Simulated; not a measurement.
# LaN (P6_3mc): further runs

Runs on LaN. Level: r2SCAN. Tasks: single point, equation of state.

All numbers are computed with an electronic-structure code; they aren't measurements. Logs are shortened: lines on timing, memory, paths and dates and some standing lists are left out, and cuts for length are marked.

## Step 1: The structure

The structure is hexagonal, space group P6_3mc (No. 186). The conventional cell has a = 4.136 Å, b = 4.136 Å, c = 5.923 Å, α = 90.00°, β = 90.00°, γ = 120.00°. Around La (site symmetry 3m) lie 4 N at 2.44 to 2.46 Å. N (site symmetry 3m) has 4 La at 2.44 to 2.46 Å as nearest neighbours.

The cell comes from a database or a generator and needn't be the stable form of this composition.

## Step 2: Single point, r2SCAN, 20.62 Å³/atom (volume scaled by 0.94)

Contents of input.yaml:

```yaml
crystal:
  lattice:
    - [4.0517861339, 0.0, 0.0]
    - [-2.025893067, 3.5089497227, 0.0]
    - [0.0, 0.0, 5.8016899283]
  atoms:
    - { symbol: La, position: [0.6666666667, 0.3333333333, 0.49754766] }
    - { symbol: La, position: [0.3333333333, 0.6666666667, 0.99754766] }
    - { symbol: "N", position: [0.6666666667, 0.3333333333, 0.91245234] }
    - { symbol: "N", position: [0.3333333333, 0.6666666667, 0.41245234] }
hamiltonian:
  xc: r2scan
  pseudopotentials: { kind: paw }
kpoints:
  mp_grid: { grid: [8, 8, 5] }
scf:
  occupations: { method: fermi_dirac, width: 0.05 }
output:
  forces: true
  stress: true
  eigenvalues: true
```

Potentials or basis: built-in PAW.

On the command line:

```bash
$ dft run input.yaml --threads 2 --pin off --max-ram 5632MiB --backend cpu --events-out ev --progress --plain --runs-dir out
```

The program printed:

```text
Warning: RAYON_NUM_THREADS=2 ignored (pool sized by the plan → 2); use --threads N
Engine: dft, aarch64-unknown-linux-gnu
Pseudopotentials: kind: paw
Pseudopotential: La, paw, valence charge 11, recommended cutoff 500 eV (meta_gga), La.paw
Pseudopotential: N, paw, valence charge 5, recommended cutoff 500 eV (meta_gga), N.paw
Functional definition: r2SCAN
  parameter k0 = 0.174
  parameter k1 = 0.065
  parameter a1 = 4.9479
  exchange = r2scan_x(k0 = k0, k1 = k1, a1 = a1)
  correlation = r2scan_c
Crystal: 4 atoms, lattice volume = 82.486 Å³
Basis set: ecut = 500 eV, 2115 PW (Γ), exchange–correlation on 120×120×180 points (64 copies of the dense FFT grid, shifted against one another)
Bands: 20, of which v1, the nominal top of the filled ones, is band 16 counted from 1 (15 counted from 0)
Symmetry: 12 space group operations
Space group: P63mc (ITA 186), of the structure as read, at distance tolerance 4.4e-5 Å
k-points: 30 of 320 (time reversal used)
Non-local potential: La, projectors of the file, l = 0: 3, l = 1: 2, l = 2: 2, l = 3: 3
Non-local potential: N, projectors of the file, l = 0: 2, l = 1: 2, l = 2: 1
PAW form: soft (Blöchl's): semilocal exchange-correlation on the pseudo side does not see the compensation charge
PAW frozen core: La, regenerated for the run's functional (the file was generated under x = pbe(κ = 0.804, μ = 0.2195149727645171), c = pbe(β = 0.06672455060314922))
PAW frozen core: N, regenerated for the run's functional (the file was generated under x = pbe(κ = 0.804, μ = 0.2195149727645171), c = pbe(β = 0.06672455060314922))
PAW one-centre angular grid: La, 974 points (default); XC on 160 Gauss nodes
PAW one-centre angular grid: N, 302 points (default); XC on 160 Gauss nodes
Initial density: superposition of atomic densities (neutral atoms: chi_scale 0, normalization atom), corrected by the library's trained network
Initial wavefunctions: pseudopotential atomic-orbital guess
Functional: x = r2scan, c = r2scan; τ floored in thin density (d = 2e-4 eV/Å³)
SCF iter   1: F=—  HF=-13304.764683 eV  |F-HF|=—  |Δ(HF+E_count)|=         —  Δρ=1.24e-2  dr2=1.95e-1  dr2_τ=1.92e-1  ethr=1.77e-3  ⟨swp⟩=6.0  Hψ=3209  notcnv=0
preconditioner: auto → Resta (q_TF=auto, 2.330 Å⁻¹)  ε∞=4.1  [insulator: Δε(μ)=1.481 eV  Ē_g=12.379 eV  σ=0.050 eV  W_gap=1.00  n_scr=22 (ndim 8)  ℏωp=21.6 eV  f_vac=0.000  D(μ)=0.00/eV (n_scr^D=0)  ε∞_Penn≈4.1]
SCF iter   2: F=—  HF=-13304.884240 eV  |F-HF|=—  |Δ(HF+E_count)|=   1.20e-1  Δρ=6.31e-3  dr2=1.69e-2  dr2_τ=7.37e-3  ethr=6.08e-4  ⟨swp⟩=4.7  Hψ=1583  notcnv=0
SCF iter   3: F=—  HF=-13304.881662 eV  |F-HF|=—  |Δ(HF+E_count)|=   2.58e-3  Δρ=2.50e-3  dr2=4.42e-3  dr2_τ=4.24e-4  ethr=5.30e-5  ⟨swp⟩=3.7  Hψ=1143  notcnv=0
SCF iter   4: F=—  HF=-13304.881281 eV  |F-HF|=—  |Δ(HF+E_count)|=   3.81e-4  Δρ=6.72e-4  dr2=2.33e-4  dr2_τ=2.80e-5  ethr=1.38e-5  ⟨swp⟩=3.2  Hψ=1191  notcnv=0
SCF iter   5: F=—  HF=-13304.881339 eV  |F-HF|=—  |Δ(HF+E_count)|=   5.85e-5  Δρ=1.75e-4  dr2=3.84e-5  dr2_τ=2.03e-6  ethr=7.28e-7  ⟨swp⟩=2.1  Hψ=1164  notcnv=0
SCF iter   6: F=—  HF=-13304.881338 eV  |F-HF|=—  |Δ(HF+E_count)|=   1.66e-6  Δρ=1.77e-5  dr2=2.55e-7  dr2_τ=1.15e-8  ethr=1.20e-7  ⟨swp⟩=2.0  Hψ=880  notcnv=0
SCF iter   7: F=-13304.881338 eV  HF=-13304.881338 eV  |F-HF|=2.31e-8  |Δ(HF+E_count)|=   1.83e-7  Δρ=5.89e-6  dr2=4.06e-8  dr2_τ=2.65e-9  ethr=3.13e-10  ⟨swp⟩=6.6  Hψ=3033  notcnv=0
SCF 1 converged in 7 iterations: F = -13304.881338 eV  dr2 = 4.06e-8
SCF converged after 7 iterations
Free energy (F): -13304.881338 eV
Harris-Foulkes:  -13304.881338 eV  (|F-HF|=2.31e-8)
Internal energy: -13304.881338 eV  (E = F + TS)
E sigma→0 (E₀):  -13304.881338 eV
Entropy (-TS):   -0.000000 eV (-0.000 meV/atom)
Fermi energy:    11.151119 eV
--- Per-component energies (eV) ---
  E_band       = -53.225902
  E_kinetic    = 651.536901
  E_local      = -1106.256939  (includes V_loc(G=0)·N_el)
  E_nonlocal   = 279.429990
  E_hartree    = 377.600033
  E_xc         = -387.499396
  E_vxc        = -495.930543  (∫ρ·V_xc dr)
  E_paw        = -11132.596655  (= ΣΔE_a)
  E_vpaw       = -163.958862  (= ΣTr[D̂ρ^β])
  E_aug_tail   = 0.000032  (compensation charges beyond the density's cutoff)
  E_vtau       = 26.750091  (kinetic-family band-sum trace: ∫τ·v_τ [+ j·A + Jᵃ·Aᵃ] dr)
  E_ewald      = -1987.173199
  E_core_change = 0.077896  (= ΣΔE_core)
  E_smearing   = -0.000000  (= −TS)
  E_closure    = 0.000000  (closes the sum)
  Σ components = -13304.881338   (vs F -13304.881338, Δ=0.00e0)
--- Forces (eV/Å), atoms counted from 1 ---
  atom   1  La    -0.00000000     0.00000000    -0.13145149
  atom   2  La     0.00000000    -0.00000000    -0.13145149
  atom   3  N     -0.00000000     0.00000000     0.13142476
  atom   4  N      0.00000000     0.00000000     0.13142476
  max |Σ_I F_I| component: 5.35e-5 eV/Å
--- Stress (GPa, compression-positive) ---
        7.282957       0.000000       0.000000
       -0.000000       7.282957      -0.000000
        0.000000      -0.000000       6.707555
  P = ⅓ Tr σ = 7.0912 GPa (70.912 kbar)
--- Band table (eV; the first three rows and the last of 30) ---
  k-point 0: bands = ["-21.7787", "-21.4890", "-6.6190", "-5.0056", "-5.0056", "-4.6589", "-4.6589", "-4.5035", "-2.5106", "-1.9822", "7.5825", "7.5825", "8.3571", "8.3571", "8.5066", "9.9288", "11.7756", "13.4751", "13.4752", "13.9702"]
  k-point 1: bands = ["-21.7519", "-21.5176", "-6.4886", "-4.9735", "-4.9735", "-4.8695", "-4.6931", "-4.6931", "-2.2277", "-1.9118", "7.6282", "7.6282", "8.2283", "8.2502", "8.2502", "9.4211", "12.1138", "13.6754", "13.6754", "13.7467"]
  k-point 2: bands = ["-21.6811", "-21.5916", "-6.1101", "-5.5296", "-4.8885", "-4.8885", "-4.7814", "-4.7814", "-1.8669", "-1.7969", "7.7738", "7.7738", "8.0087", "8.0087", "8.0489", "8.5238", "12.6923", "13.2633", "14.0825", "14.0825"]
  k-point 29: bands = ["-21.5395", "-21.5270", "-7.0070", "-6.9685", "-5.4404", "-5.2494", "-4.8294", "-4.7582", "-0.4574", "-0.4490", "7.8800", "7.9466", "8.7435", "8.7789", "9.1613", "9.7618", "12.4895", "12.7388", "14.1866", "14.3556"]
```

It took 7.4 s on 2 threads of Arm Neoverse V2, shared host; peak memory 0.48 GiB.

Results:

| Quantity | Value |
| --- | --- |
| Free energy | -13304.8813 eV |
| Pressure | 7.1 GPa |
| Largest force | 0.131 eV/Å |
| Band gap on the k mesh | 1.34 eV, indirect (least direct gap 1.74 eV) |

Caveat: the magnetic or orbital state may not be the lowest; odd divisions of the mesh miss points on the zone boundary, where band edges often lie, so the gap on the mesh can be too wide; spin-orbit coupling is left out, which moves the levels of the heavy elements; the PAW data sets come from PBE, with cores solved anew for the run's functional, which leaves a small shift of forces and pressure.

## Step 3: Single point, r2SCAN, 21.06 Å³/atom (volume scaled by 0.96)

Changes to input.yaml since step 2:

```diff
@@ -2,5 +2,5 @@
   lattice:
-    - [4.0517861339, 0.0, 0.0]
-    - [-2.025893067, 3.5089497227, 0.0]
-    - [0.0, 0.0, 5.8016899283]
+    - [4.0803207792, 0.0, 0.0]
+    - [-2.0401603896, 3.5336614504, 0.0]
+    - [0.0, 0.0, 5.8425482458]
   atoms:
```

Potentials or basis: built-in PAW.

On the command line:

```bash
$ dft run input.yaml --threads 2 --pin off --max-ram 5632MiB --backend cpu --events-out ev --progress --plain --runs-dir out
```

It took 7.6 s on 2 threads of Arm Neoverse V2, shared host; peak memory 0.47 GiB.

The run converged. Its results:

| Property | Result |
| --- | --- |
| Free energy | -13304.9449 eV |
| Pressure | 4.6 GPa |
| Largest force | 0.093 eV/Å |
| Band gap on the k mesh | 1.38 eV, indirect (least direct gap 1.82 eV) |

Caveat: the magnetic or orbital state may not be the lowest; odd divisions of the mesh miss points on the zone boundary, where band edges often lie, so the gap on the mesh can be too wide; spin-orbit coupling is left out, which moves the levels of the heavy elements; the PAW data sets come from PBE, with cores solved anew for the run's functional, which leaves a small shift of forces and pressure.

## Step 4: Single point, r2SCAN, 21.50 Å³/atom (volume scaled by 0.98)

Changes to input.yaml since step 3:

```diff
@@ -2,5 +2,5 @@
   lattice:
-    - [4.0803207792, 0.0, 0.0]
-    - [-2.0401603896, 3.5336614504, 0.0]
-    - [0.0, 0.0, 5.8425482458]
+    - [4.1084618118, 0.0, 0.0]
+    - [-2.0542309059, 3.5580322995, 0.0]
+    - [0.0, 0.0, 5.8828429553]
   atoms:
```

On the command line:

```bash
$ dft run input.yaml --threads 2 --pin off --max-ram 5632MiB --backend cpu --events-out ev --progress --plain --runs-dir out
```

It took 7.7 s on 2 threads of Arm Neoverse V2, shared host; peak memory 0.48 GiB.

It converged, with:

```yaml
Free_energy: -13304.9821 eV
Pressure: 2.3 GPa
Largest_force: 0.057 eV/Å
Band_gap_on_the_k_mesh: 1.42 eV, indirect (least direct gap 1.88 eV)
```

Caveat: the magnetic or orbital state may not be the lowest; odd divisions of the mesh miss points on the zone boundary, where band edges often lie, so the gap on the mesh can be too wide; spin-orbit coupling is left out, which moves the levels of the heavy elements; the PAW data sets come from PBE, with cores solved anew for the run's functional, which leaves a small shift of forces and pressure.

## Step 5: Single point, r2SCAN, 21.94 Å³/atom

Changes to input.yaml since step 4:

```diff
@@ -2,5 +2,5 @@
   lattice:
-    - [4.1084618118, 0.0, 0.0]
-    - [-2.0542309059, 3.5580322995, 0.0]
-    - [0.0, 0.0, 5.8828429553]
+    - [4.136222531, 0.0, 0.0]
+    - [-2.0681112655, 3.5820737876, 0.0]
+    - [0.0, 0.0, 5.9225931]
   atoms:
```

On the command line:

```bash
$ dft run input.yaml --threads 2 --pin off --max-ram 5632MiB --backend cpu --events-out ev --progress --plain --runs-dir out
```

It took 7.9 s on 2 threads of Arm Neoverse V2, shared host; peak memory 0.51 GiB.

Results (log left out):

```
Free energy            : -13304.9954 eV
Pressure               : 0.2 GPa
Largest force          : 0.023 eV/Å
Band gap on the k mesh : 1.45 eV, indirect (least direct gap 1.93 eV)
```

Caveat: the magnetic or orbital state may not be the lowest; odd divisions of the mesh miss points on the zone boundary, where band edges often lie, so the gap on the mesh can be too wide; spin-orbit coupling is left out, which moves the levels of the heavy elements; the PAW data sets come from PBE, with cores solved anew for the run's functional, which leaves a small shift of forces and pressure.

## Step 6: Single point, r2SCAN, 22.38 Å³/atom (volume scaled by 1.02)

Changes to input.yaml since step 5:

```diff
@@ -2,5 +2,5 @@
   lattice:
-    - [4.136222531, 0.0, 0.0]
-    - [-2.0681112655, 3.5820737876, 0.0]
-    - [0.0, 0.0, 5.9225931]
+    - [4.1636155315, 0.0, 0.0]
+    - [-2.0818077657, 3.6057968219, 0.0]
+    - [0.0, 0.0, 5.9618167139]
   atoms:
```

Potentials or basis: built-in PAW.

On the command line:

```bash
$ dft run input.yaml --threads 2 --pin off --max-ram 5632MiB --backend cpu --events-out ev --progress --plain --runs-dir out
```

Run time: 7.5 s. Hardware: 2 threads of Arm Neoverse V2, shared host; peak memory 0.5 GiB.

The run converged. Its results:

```
Free energy            : -13304.9869 eV
Pressure               : -1.7 GPa
Largest force          : 0.009 eV/Å
Band gap on the k mesh : 1.47 eV, indirect (least direct gap 1.94 eV)
```

Caveat: the magnetic or orbital state may not be the lowest; odd divisions of the mesh miss points on the zone boundary, where band edges often lie, so the gap on the mesh can be too wide; spin-orbit coupling is left out, which moves the levels of the heavy elements; the PAW data sets come from PBE, with cores solved anew for the run's functional, which leaves a small shift of forces and pressure.

## Step 7: Single point, r2SCAN, 22.82 Å³/atom (volume scaled by 1.04)

Changes to input.yaml since step 6:

```diff
@@ -2,5 +2,5 @@
   lattice:
-    - [4.1636155315, 0.0, 0.0]
-    - [-2.0818077657, 3.6057968219, 0.0]
-    - [0.0, 0.0, 5.9618167139]
+    - [4.1906527536, 0.0, 0.0]
+    - [-2.0953263768, 3.6292117431, 0.0]
+    - [0.0, 0.0, 6.0005308943]
   atoms:
```

On the command line:

```bash
$ dft run input.yaml --threads 2 --pin off --max-ram 5632MiB --backend cpu --events-out ev --progress --plain --runs-dir out
```

Wall time 7.9 s (2 threads of Arm Neoverse V2, shared host); peak memory 0.51 GiB.

Results (log left out):

```
Free energy            : -13304.9586 eV
Pressure               : -3.4 GPa
Largest force          : 0.040 eV/Å
Band gap on the k mesh : 1.49 eV, indirect (least direct gap 1.96 eV)
```

Caveat: the magnetic or orbital state may not be the lowest; odd divisions of the mesh miss points on the zone boundary, where band edges often lie, so the gap on the mesh can be too wide; spin-orbit coupling is left out, which moves the levels of the heavy elements; the PAW data sets come from PBE, with cores solved anew for the run's functional, which leaves a small shift of forces and pressure.

## Step 8: Single point, r2SCAN, 23.25 Å³/atom (volume scaled by 1.06)

Changes to input.yaml since step 7:

```diff
@@ -2,5 +2,5 @@
   lattice:
-    - [4.1906527536, 0.0, 0.0]
-    - [-2.0953263768, 3.6292117431, 0.0]
-    - [0.0, 0.0, 6.0005308943]
+    - [4.217345529, 0.0, 0.0]
+    - [-2.1086727645, 3.6523283647, 0.0]
+    - [0.0, 0.0, 6.0387518667]
   atoms:
```

On the command line:

```bash
$ dft run input.yaml --threads 2 --pin off --max-ram 5632MiB --backend cpu --events-out ev --progress --plain --runs-dir out
```

Wall time 8.2 s (2 threads of Arm Neoverse V2, shared host); peak memory 0.5 GiB.

The run converged. Its results:

```
Free energy            : -13304.9125 eV
Pressure               : -5.0 GPa
Largest force          : 0.068 eV/Å
Band gap on the k mesh : 1.51 eV, indirect (least direct gap 1.97 eV)
```

Caveat: the magnetic or orbital state may not be the lowest; odd divisions of the mesh miss points on the zone boundary, where band edges often lie, so the gap on the mesh can be too wide; spin-orbit coupling is left out, which moves the levels of the heavy elements; the PAW data sets come from PBE, with cores solved anew for the run's functional, which leaves a small shift of forces and pressure.

## Step 9: Equation of state, r2SCAN

Potentials or basis: built-in PAW.

No new run: the results of the series are fitted here.

What came out:

```yaml
Equilibrium_volume: 21.98 Å³/atom
Bulk_modulus_at_fixed_shape_and_positions: 98 GPa
Pressure_derivative_of_the_bulk_modulus: 3.9
```

Energy against volume, from the lowest point:
| volume (Å³/atom) | energy (meV/atom) |
| --- | --- |
| 20.621 | 28.51 |
| 21.060 | 12.61 |
| 21.499 | 3.31 |
| 21.938 | 0.00 |
| 22.376 | 2.12 |
| 22.815 | 9.18 |
| 23.254 | 20.72 |

Caveat: the magnetic or orbital state may not be the lowest; the cell was scaled at fixed shape and fractional positions, which overstates the stiffness of a crystal with free parameters, most of all of layers and chains; the PAW data sets were made with another functional, which shifts forces and pressure a little.
